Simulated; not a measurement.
# AlP (F-43m): a series of runs

The runs below take AlP through single point, band structure, with PBE.

Program: an electronic-structure code. These are calculated values, not measurements. Logs are shortened: lines on timing, memory, paths and dates and some standing lists are left out, and cuts for length are marked.

**Experimental background.**

From a printed reference work, data compilation, for a bulk crystal of AlP at 4.2 K: band gap 2.505 eV (indirect).

The runs below are set against these values where they give the same quantity.

**1. The structure**

The structure is cubic, space group F-43m (No. 216). The conventional cell has a = 5.451 Å, b = 5.451 Å, c = 5.451 Å, α = 90.00°, β = 90.00°, γ = 90.00°. P (site symmetry -43m) is surrounded by 4 Al at 2.36 Å. Al (site symmetry -43m) has 4 P at 2.36 Å as nearest neighbours.

**2. Single point, PBE, 19.03 Å³/atom (volume scaled by 0.94)**

Contents of input.yaml:

```yaml
crystal:
  lattice:
    - [0.0, 2.6698619393, 2.6698619393]
    - [2.6698619393, 0.0, 2.6698619393]
    - [2.6698619393, 2.6698619393, 0.0]
  atoms:
    - { symbol: P, position: [0.75, 0.75, 0.75] }
    - { symbol: Al, position: [0.0, 0.0, 0.0] }
kpoints:
  mp_grid: { grid: [8, 8, 8] }
scf:
  occupations: { method: fermi_dirac, width: 0.05 }
hamiltonian:
  xc: pbe
  pseudopotentials: { kind: all_electron, lapw: { basis_error: 0.0005 } }
output:
  forces: true
  stress: true
  eigenvalues: true
```

Potentials or basis: all-electron LAPW, scalar-relativistic.

The run is started by

```
$ dft run input.yaml --threads 1 --pin off --max-ram 3072MiB --backend cpu --events-out ev --progress --plain --runs-dir out
```

Output:

```text
Warning: RAYON_NUM_THREADS=1 ignored (pool sized by the plan → 1); use --threads N
LAPW: plane waves up to 8.179 Å⁻¹, error target 5.0e-4 eV per atom; small_component_spin mean_spin; Al in spheres of 1.184 Å, 11 of its electrons in bands, Dirac shells []; P in spheres of 1.128 Å, 13 of its electrons in bands, Dirac shells [] (how accurate: hamiltonian.pseudopotentials.lapw.basis_error, Limitations)
Engine: dft, aarch64-unknown-linux-gnu
Pseudopotentials: kind: all_electron
Pseudopotential: P, LAPW, valence charge 13, lapw/all_electron/scalar/gaussian/P, Koelling and Harmon's equation, gaussian nucleus
Pseudopotential: Al, LAPW, valence charge 11, lapw/all_electron/scalar/gaussian/Al, Koelling and Harmon's equation, gaussian nucleus
Functional definition: PBE
  parameter kappa = 0.804
  parameter beta = 0.06672455060314922
  exchange = pbe_x(kappa = kappa, mu = beta*pi^2/3)
  correlation = pbe_c(beta = beta)
Crystal: 2 atoms, lattice volume = 38.062 Å³
Basis set: ecut = 254.84742537561974 eV, 339 PW (Γ), exchange–correlation at level 2
Bands: 16, of which v1, the nominal top of the filled ones, is band 12 counted from 1 (11 counted from 0)
Symmetry: 24 space group operations
Space group: F-43m (ITA 216), of the structure as read, at distance tolerance 3.4e-5 Å
k-points: 29 of 512 (time reversal used)
Non-local potential: P, projectors of the file, none
Non-local potential: Al, projectors of the file, none
Initial density: superposition of atomic densities (chi_scale 0.1, normalization cell, long waves kept (reshape's long-wave potential 0.00 eV rms))
Initial wavefunctions: plane waves of lowest kinetic energy (no species holds an atomic orbital)
Functional: x = pbe(κ = 0.804, μ = 0.2195149727645171), c = pbe(β = 0.06672455060314922)
iter 1 solved again at ethr=5.30e-3 eV; its pass at ethr=1.00e-1 eV (dr2=1.27e0 eV) is discarded
SCF iter   1: F=—  HF=-15918.026066 eV  |F-HF|=—  |Δ(HF+E_count)|=         —  Δρ=4.82e-2  dr2=1.27e0  ethr=5.30e-3  ⟨swp⟩=2.0  Hψ=3371  notcnv=0
preconditioner: auto → none  [insulator: Δε(μ)=2.121 eV  Ē_g=10.594 eV  σ=0.050 eV  W_gap=1.00  n_scr=14 (ndim 8)  ℏωp=17.0 eV  f_vac=0.000  D(μ)=0.00/eV (n_scr^D=0)  ε∞_Penn≈3.6]
iter 2 solved again at ethr=3.43e-4 eV; its pass at ethr=5.30e-3 eV (dr2=8.23e-2 eV) is discarded
SCF iter   2: F=—  HF=-15917.674268 eV  |F-HF|=—  |Δ(HF+E_count)|=   3.52e-1  Δρ=1.65e-2  dr2=8.18e-2  ethr=3.43e-4  ⟨swp⟩=2.0  Hψ=2356  notcnv=0
SCF iter   3: F=—  HF=-15917.665653 eV  |F-HF|=—  |Δ(HF+E_count)|=         —  Δρ=6.09e-3  dr2=1.16e-2  ethr=3.41e-4  ⟨swp⟩=2.0  Hψ=1305  notcnv=0
the basis was enlarged: its passes take 553.9 KiB over the memory plan, 1 of 1 planned eigensolver slots
SCF iter   4: F=—  HF=-15917.666051 eV  |F-HF|=—  |Δ(HF+E_count)|=   3.99e-4  Δρ=5.09e-4  dr2=5.61e-5  ethr=4.83e-5  ⟨swp⟩=2.0  Hψ=1217  notcnv=0
SCF iter   5: F=—  HF=-15917.666113 eV  |F-HF|=—  |Δ(HF+E_count)|=   6.17e-5  Δρ=8.67e-5  dr2=1.58e-6  ethr=2.34e-7  ⟨swp⟩=3.0  Hψ=1292  notcnv=0
SCF iter   6: F=-15917.666116 eV  HF=-15917.666115 eV  |F-HF|=1.21e-7  |Δ(HF+E_count)|=   2.17e-6  Δρ=1.68e-5  dr2=7.01e-8  ethr=6.59e-9  ⟨swp⟩=3.0  Hψ=1294  notcnv=0
SCF 1 converged in 6 iterations: F = -15917.666116 eV  dr2 = 7.01e-8
SCF converged after 6 iterations
Free energy (F): -15917.666116 eV
Harris-Foulkes:  -15917.666115 eV  (|F-HF|=1.21e-7)
Internal energy: -15917.666116 eV  (E = F + TS)
E sigma→0 (E₀):  -15917.666116 eV
Entropy (-TS):   -0.000000 eV (-0.000 meV/atom)
Fermi energy:    7.763473 eV
--- Per-component energies (eV) ---
  E_band       = -1491.479234
  E_kinetic    = 15970.738844
  E_xc         = -1140.360296
  E_electrostatic = -30748.044664  (all electrons and nuclei)
  E_smearing   = -0.000000  (= −TS)
  E_closure    = 0.000000  (closes the sum)
  E_atoms      = -15907.407187  (free atoms, spherical and without spin; not in F)
  Σ components = -15917.666116   (vs F -15917.666116, Δ=0.00e0)
  Basis errors (estimates in eV, not in F): energy 2.4e-4 per atom: plane waves 2.2e-4 (1.3e-4 summed), levels above the bands 1.4e-59, relativity 6.4e-9, radial functions 1.4e-5, core shells 1.1e-13; eigenvalues (radial functions only) 7.0e-7; not estimated: angular momenta, meshes, grids; target (lapw.basis_error) 5.0e-4; muffin-tin radii Al 1.184 Å, P 1.128 Å
--- Forces (eV/Å), atoms counted from 1 ---
  atom   1  P      0.00000000     0.00000000     0.00000000
  atom   2  Al    -0.00000000     0.00000000    -0.00000000
  max |Σ_I F_I| component: 4.63e-17 eV/Å
--- Stress (GPa, compression-positive) ---
        9.221686      -0.000000      -0.000000
       -0.000000       9.221686       0.000000
       -0.000000       0.000000       9.221686
  P = ⅓ Tr σ = 9.2217 GPa (92.217 kbar)
--- Band table (eV; the first three rows and the last of 29) ---
  k-point 0: bands = ["-159.6743", "-110.1368", "-110.1368", "-110.1368", "-95.2434", "-56.7042", "-56.7042", "-56.7042", "-4.8689", "7.0341", "7.0341", "7.0341", "10.9137", "11.6845", "11.6845", "11.6845"]
  k-point 1: bands = ["-159.6743", "-110.1368", "-110.1368", "-110.1368", "-95.2434", "-56.7042", "-56.7042", "-56.7042", "-4.6830", "5.7857", "6.8765", "6.8765", "11.1071", "11.9856", "11.9856", "12.4469"]
  k-point 2: bands = ["-159.6743", "-110.1368", "-110.1368", "-110.1368", "-95.2434", "-56.7044", "-56.7042", "-56.7042", "-4.1567", "3.7346", "6.5663", "6.5663", "10.6254", "12.2763", "12.2763", "14.4122"]
  k-point 28: bands = ["-159.6743", "-110.1368", "-110.1368", "-110.1368", "-95.2434", "-56.7046", "-56.7045", "-56.7044", "-2.2249", "1.9413", "3.6058", "3.9958", "11.3636", "13.2120", "13.2966", "13.6355"]
```

Run time: 6.6 s. Hardware: 1 thread of Arm Neoverse V2, shared host; peak memory 0.23 GiB.

What came out:

* Free energy: -15917.6661 eV
* Pressure: 9.2 GPa
* Band gap on the k mesh: 1.44 eV, indirect (least direct gap 3.68 eV)

**3. Single point, PBE, 19.44 Å³/atom (volume scaled by 0.96)**

Changes to input.yaml since step 2:

```diff
@@ -2,5 +2,5 @@
   lattice:
-    - [0.0, 2.6698619393, 2.6698619393]
-    - [2.6698619393, 0.0, 2.6698619393]
-    - [2.6698619393, 2.6698619393, 0.0]
+    - [0.0, 2.6886644034, 2.6886644034]
+    - [2.6886644034, 0.0, 2.6886644034]
+    - [2.6886644034, 2.6886644034, 0.0]
   atoms:
```

Potentials or basis: all-electron LAPW, scalar-relativistic.

The run is started by

```
$ dft run input.yaml --threads 1 --pin off --max-ram 3072MiB --backend cpu --events-out ev --progress --plain --runs-dir out
```

Run time: 6.3 s. Hardware: 1 thread of Arm Neoverse V2, shared host; peak memory 0.23 GiB.

It converged, with:

```
Free energy            : -15917.7065 eV
Pressure               : 6.8 GPa
Band gap on the k mesh : 1.49 eV, indirect (least direct gap 3.68 eV)
```

**4. Single point, PBE, 19.84 Å³/atom (volume scaled by 0.98)**

Changes to input.yaml since step 3:

```diff
@@ -2,5 +2,5 @@
   lattice:
-    - [0.0, 2.6886644034, 2.6886644034]
-    - [2.6886644034, 0.0, 2.6886644034]
-    - [2.6886644034, 2.6886644034, 0.0]
+    - [0.0, 2.7072075025, 2.7072075025]
+    - [2.7072075025, 0.0, 2.7072075025]
+    - [2.7072075025, 2.7072075025, 0.0]
   atoms:
```

The run is started by

```
$ dft run input.yaml --threads 1 --pin off --max-ram 3072MiB --backend cpu --events-out ev --progress --plain --runs-dir out
```

Wall time 5.8 s (1 thread of Arm Neoverse V2, shared host); peak memory 0.23 GiB.

It converged, with:

```
Free energy            : -15917.7354 eV
Pressure               : 4.7 GPa
Band gap on the k mesh : 1.53 eV, indirect (least direct gap 3.52 eV)
```

**5. Single point, PBE, 20.25 Å³/atom**

Changes to input.yaml since step 4:

```diff
@@ -2,5 +2,5 @@
   lattice:
-    - [0.0, 2.7072075025, 2.7072075025]
-    - [2.7072075025, 0.0, 2.7072075025]
-    - [2.7072075025, 2.7072075025, 0.0]
+    - [0.0, 2.7255, 2.7255]
+    - [2.7255, 0.0, 2.7255]
+    - [2.7255, 2.7255, 0.0]
   atoms:
```

The run is started by

```
$ dft run input.yaml --threads 1 --pin off --max-ram 3072MiB --backend cpu --events-out ev --progress --plain --runs-dir out
```

Run time: 5.5 s. Hardware: 1 thread of Arm Neoverse V2, shared host; peak memory 0.23 GiB.

The run converged. Its results:

```
Free energy            : -15917.7539 eV
Pressure               : 2.7 GPa
Band gap on the k mesh : 1.57 eV, indirect (least direct gap 3.34 eV)
```

**6. Single point, PBE, 20.65 Å³/atom (volume scaled by 1.02)**

Changes to input.yaml since step 5:

```diff
@@ -2,5 +2,5 @@
   lattice:
-    - [0.0, 2.7255, 2.7255]
-    - [2.7255, 0.0, 2.7255]
-    - [2.7255, 2.7255, 0.0]
+    - [0.0, 2.7435501949, 2.7435501949]
+    - [2.7435501949, 0.0, 2.7435501949]
+    - [2.7435501949, 2.7435501949, 0.0]
   atoms:
```

Potentials or basis: all-electron LAPW, scalar-relativistic.

The run is started by

```
$ dft run input.yaml --threads 1 --pin off --max-ram 3072MiB --backend cpu --events-out ev --progress --plain --runs-dir out
```

Wall time 5.7 s (1 thread of Arm Neoverse V2, shared host); peak memory 0.23 GiB.

Results (log left out):

```
Free energy            : -15917.7629 eV
Pressure               : 0.9 GPa
Band gap on the k mesh : 1.61 eV, indirect (least direct gap 3.18 eV)
```

**7. Single point, PBE, 21.06 Å³/atom (volume scaled by 1.04)**

Changes to input.yaml since step 6:

```diff
@@ -2,5 +2,5 @@
   lattice:
-    - [0.0, 2.7435501949, 2.7435501949]
-    - [2.7435501949, 0.0, 2.7435501949]
-    - [2.7435501949, 2.7435501949, 0.0]
+    - [0.0, 2.7613659551, 2.7613659551]
+    - [2.7613659551, 0.0, 2.7613659551]
+    - [2.7613659551, 2.7613659551, 0.0]
   atoms:
```

The run is started by

```
$ dft run input.yaml --threads 1 --pin off --max-ram 3072MiB --backend cpu --events-out ev --progress --plain --runs-dir out
```

Run time: 5.5 s. Hardware: 1 thread of Arm Neoverse V2, shared host; peak memory 0.23 GiB.

It converged, with:

* Free energy: -15917.7633 eV
* Pressure: -0.7 GPa
* Band gap on the k mesh: 1.65 eV, indirect (least direct gap 3.01 eV)

**8. Single point, PBE, 21.46 Å³/atom (volume scaled by 1.06)**

Changes to input.yaml since step 7:

```diff
@@ -2,5 +2,5 @@
   lattice:
-    - [0.0, 2.7613659551, 2.7613659551]
-    - [2.7613659551, 0.0, 2.7613659551]
-    - [2.7613659551, 2.7613659551, 0.0]
+    - [0.0, 2.7789547475, 2.7789547475]
+    - [2.7789547475, 0.0, 2.7789547475]
+    - [2.7789547475, 2.7789547475, 0.0]
   atoms:
```

The run is started by

```
$ dft run input.yaml --threads 1 --pin off --max-ram 3072MiB --backend cpu --events-out ev --progress --plain --runs-dir out
```

It took 5.4 s on 1 thread of Arm Neoverse V2, shared host; peak memory 0.23 GiB.

It converged, with:

| Property | Result |
| --- | --- |
| Free energy | -15917.7561 eV |
| Pressure | -2.2 GPa |
| Band gap on the k mesh | 1.68 eV, indirect (least direct gap 2.85 eV) |

**9. Band structure, PBE**

Contents of input.yaml:

```yaml
crystal:
  lattice:
    - [0.0, 2.7255, 2.7255]
    - [2.7255, 0.0, 2.7255]
    - [2.7255, 2.7255, 0.0]
  atoms:
    - { symbol: P, position: [0.75, 0.75, 0.75] }
    - { symbol: Al, position: [0.0, 0.0, 0.0] }
kpoints:
  mp_grid: { grid: [8, 8, 8] }
  band_path:
    path:
      - [0.0, 0.0, 0.0]
      - [0.5, 0.0, 0.5]
      - [0.5, 0.25, 0.75]
      - [0.375, 0.375, 0.75]
      - [0.0, 0.0, 0.0]
      - [0.5, 0.5, 0.5]
      - [0.625, 0.25, 0.625]
      - [0.5, 0.25, 0.75]
    npoints: 10
scf:
  occupations: { method: fermi_dirac, width: 0.05 }
hamiltonian:
  xc: pbe
  pseudopotentials: { kind: all_electron, lapw: { basis_error: 0.001 } }
output:
  forces: true
  stress: true
  eigenvalues: true
```

Potentials or basis: all-electron LAPW, scalar-relativistic.

The run is started by

```
$ dft run input.yaml --threads 1 --pin off --max-ram 3072MiB --backend cpu --events-out ev --progress --plain --runs-dir out
```

Output:

```text
Warning: RAYON_NUM_THREADS=1 ignored (pool sized by the plan → 1); use --threads N
LAPW: plane waves up to 7.562 Å⁻¹, error target 1.0e-3 eV per atom; small_component_spin mean_spin; Al in spheres of 1.211 Å, 11 of its electrons in bands, Dirac shells []; P in spheres of 1.149 Å, 13 of its electrons in bands, Dirac shells [] (how accurate: hamiltonian.pseudopotentials.lapw.basis_error, Limitations)
[... 9 set-up lines as earlier in the session ...]
Crystal: 2 atoms, lattice volume = 40.492 Å³
Basis set: ecut = 217.86200487353182 eV, 307 PW (Γ), exchange–correlation at level 2
Bands: 16, of which v1, the nominal top of the filled ones, is band 12 counted from 1 (11 counted from 0)
[... 2 set-up lines as earlier in the session ...]
k-points: 29 of 512 (time reversal used)
[... 5 set-up lines as earlier in the session ...]
iter 1 solved again at ethr=5.11e-3 eV; its pass at ethr=1.00e-1 eV (dr2=1.23e0 eV) is discarded
SCF iter   1: F=—  HF=-15918.093357 eV  |F-HF|=—  |Δ(HF+E_count)|=         —  Δρ=4.52e-2  dr2=1.23e0  ethr=5.11e-3  ⟨swp⟩=2.0  Hψ=3372  notcnv=0
preconditioner: auto → none  [insulator: Δε(μ)=2.226 eV  Ē_g=10.289 eV  σ=0.050 eV  W_gap=1.00  n_scr=14 (ndim 8)  ℏωp=16.5 eV  f_vac=0.000  D(μ)=0.00/eV (n_scr^D=0)  ε∞_Penn≈3.6]
iter 2 solved again at ethr=3.21e-4 eV; its pass at ethr=5.11e-3 eV (dr2=7.71e-2 eV) is discarded
SCF iter   2: F=—  HF=-15917.761181 eV  |F-HF|=—  |Δ(HF+E_count)|=   3.32e-1  Δρ=1.56e-2  dr2=7.68e-2  ethr=3.21e-4  ⟨swp⟩=2.0  Hψ=2357  notcnv=0
SCF iter   3: F=—  HF=-15917.753030 eV  |F-HF|=—  |Δ(HF+E_count)|=         —  Δρ=6.18e-3  dr2=1.31e-2  ethr=3.20e-4  ⟨swp⟩=2.0  Hψ=1305  notcnv=0
the basis was enlarged: its passes take 350.6 KiB over the memory plan, 1 of 1 planned eigensolver slots
SCF iter   4: F=—  HF=-15917.753417 eV  |F-HF|=—  |Δ(HF+E_count)|=   3.87e-4  Δρ=4.58e-4  dr2=5.16e-5  ethr=5.46e-5  ⟨swp⟩=2.0  Hψ=1224  notcnv=0
SCF iter   5: F=—  HF=-15917.753477 eV  |F-HF|=—  |Δ(HF+E_count)|=   6.05e-5  Δρ=8.51e-5  dr2=1.65e-6  ethr=2.15e-7  ⟨swp⟩=3.0  Hψ=1302  notcnv=0
SCF iter   6: F=-15917.753480 eV  HF=-15917.753480 eV  |F-HF|=1.28e-7  |Δ(HF+E_count)|=   2.46e-6  Δρ=1.61e-5  dr2=7.35e-8  ethr=6.89e-9  ⟨swp⟩=3.0  Hψ=1295  notcnv=0
SCF 1 converged in 6 iterations: F = -15917.753480 eV  dr2 = 7.35e-8
NSCF: frozen V_eff on 71 k-points
SCF converged after 6 iterations
Free energy (F): -15917.753480 eV
Harris-Foulkes:  -15917.753480 eV  (|F-HF|=1.28e-7)
Internal energy: -15917.753480 eV  (E = F + TS)
E sigma→0 (E₀):  -15917.753480 eV
Fermi energy:    7.135607 eV
--- Per-component energies (eV) ---
  E_band       = -1508.726369
  E_kinetic    = 15966.375731
  E_xc         = -1139.332589
  E_electrostatic = -30744.796621  (all electrons and nuclei)
  E_smearing   = -0.000000  (= −TS)
  E_closure    = 0.000000  (closes the sum)
  E_atoms      = -15907.407187  (free atoms, spherical and without spin; not in F)
  Σ components = -15917.753480   (vs F -15917.753480, Δ=0.00e0)
  Basis errors (estimates in eV, not in F): energy 5.0e-4 per atom: plane waves 4.4e-4 (2.7e-4 summed), levels above the bands 6.1e-59, relativity 6.2e-9, radial functions 5.2e-5, core shells 1.1e-13; eigenvalues (radial functions only) 1.3e-6; not estimated: angular momenta, meshes, grids; target (lapw.basis_error) 1.0e-3; muffin-tin radii Al 1.211 Å, P 1.149 Å
--- Forces (eV/Å), atoms counted from 1 ---
  atom   1  P      0.00000000    -0.00000000    -0.00000000
  atom   2  Al    -0.00000000     0.00000000     0.00000000
  max |Σ_I F_I| component: 1.04e-17 eV/Å
--- Stress (GPa, compression-positive) ---
        2.691285      -0.000000       0.000000
       -0.000000       2.691285       0.000000
        0.000000       0.000000       2.691285
  P = ⅓ Tr σ = 2.6913 GPa (26.913 kbar)
--- Band table (eV; the first three rows and the last of 29) ---
  k-point 0: bands = ["-160.4514", "-110.9189", "-110.9189", "-110.9189", "-96.0772", "-57.5396", "-57.5396", "-57.5396", "-5.1938", "6.3401", "6.3401", "6.3401", "9.6839", "10.9070", "10.9070", "10.9070"]
  k-point 1: bands = ["-160.4514", "-110.9189", "-110.9189", "-110.9189", "-96.0772", "-57.5397", "-57.5396", "-57.5396", "-5.0204", "5.1158", "6.1913", "6.1913", "10.0809", "11.1913", "11.1913", "11.4517"]
  k-point 2: bands = ["-160.4514", "-110.9189", "-110.9189", "-110.9189", "-96.0772", "-57.5398", "-57.5396", "-57.5396", "-4.5321", "3.1586", "5.8959", "5.8959", "9.6879", "11.4954", "11.4954", "13.3052"]
  k-point 28: bands = ["-160.4514", "-110.9189", "-110.9189", "-110.9189", "-96.0771", "-57.5399", "-57.5398", "-57.5397", "-2.7840", "1.4100", "3.1522", "3.5128", "10.6648", "12.3032", "12.4846", "12.7364"]
```

bands.tsv:

```text
# k_distance	band_0	band_1	band_2	band_3	band_4	band_5	band_6	band_7	band_8	band_9	band_10	band_11	band_12	band_13	band_14	band_15
# fermi_ev = 7.135607
# lock_threshold_ev = 1e-6
[... 15 lines left out ...]
0.461067	-167.587014	-118.054501	-118.054501	-118.054496	-103.212759	-64.675339	-64.675268	-64.675268	-11.748134	-2.970283	-1.769035	-1.769035	2.505557	3.814601	5.541956	5.541956
0.576333	-167.587014	-118.054501	-118.054501	-118.054496	-103.212756	-64.675395	-64.675291	-64.675291	-11.439998	-3.687439	-2.089673	-2.089673	2.070908	3.296735	6.299846	6.299846
[... 63 lines left out ...]
5.429992	-167.587013	-118.054495	-118.054489	-118.054485	-103.212743	-64.675492	-64.675437	-64.675350	-9.922538	-5.728480	-3.992543	-3.594628	3.481887	4.960495	5.546878	5.679216
5.470745	-167.587013	-118.054492	-118.054484	-118.054480	-103.212743	-64.675488	-64.675432	-64.675341	-9.919620	-5.725646	-3.983365	-3.622844	3.529219	5.167616	5.349009	5.600801
```

Wall time 8.3 s (1 thread of Arm Neoverse V1, shared host); peak memory 0.23 GiB.

What came out:

```yaml
Free_energy: -15917.7535 eV
Pressure: 2.7 GPa
Band_gap_on_the_k_mesh: 1.57 eV, indirect (least direct gap 3.34 eV)
Band_gap_along_the_path: 1.57 eV, indirect (least direct gap 3.34 eV)
```

Levels at the corners of the path, in eV from the valence-band top:
```
point  band 9  band 10  band 11  band 12  band 13  band 14  band 15  band 16
    Γ  -11.53     0.00     0.00     0.00     3.34     4.57     4.57     4.57
    X   -9.17    -5.32    -2.11    -2.11     1.57     2.47    11.11    11.11
    W   -9.12    -4.93    -3.19    -2.83     4.32     5.96     6.14     6.40
    K   -9.21    -5.04    -3.44    -1.74     2.43     5.12     8.48     8.76
    Γ  -11.53     0.00     0.00     0.00     3.34     4.57     4.57     4.57
    L   -9.84    -5.55    -0.77    -0.77     2.83     4.82     4.82     8.29
    U   -9.21    -5.04    -3.44    -1.74     2.43     5.12     8.48     8.76
    W   -9.12    -4.93    -3.19    -2.83     4.32     5.96     6.14     6.40
```

**10. How close it comes**

Step 9. A measured gap of AlP is 2.505 eV (indirect; 4.2 K; a printed reference work, data compilation); the calculated 1.57 eV misses it by -0.93 eV. The value is that of PBE, without temperature or zero-point motion. Semilocal functionals fall short of measured gaps as a rule.
